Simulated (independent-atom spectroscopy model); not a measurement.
Model calculation of the refractive index n = 1 − δ + i β from Henke atomic scattering factors, independent atoms; the tables cover 30 eV to 30 keV.

The intended calculation: Cs₂SnBr₆, density 4.328 g/cm³, photon energy 1486.7 eV.

**Question.** This was typed. What does the program do?

```yaml
formula: Cs2SnBr6
density: 4328   # g/cm3
photon_energy: 1486.7   # eV
```

**Answer.** It runs and returns δ = 2.357e-01, β = 6.806e-02. The density was typed in kg/m³, 1000 times too large, and δ and β scale with it. The sound input gives δ = 2.357e-04 and β = 6.806e-05.
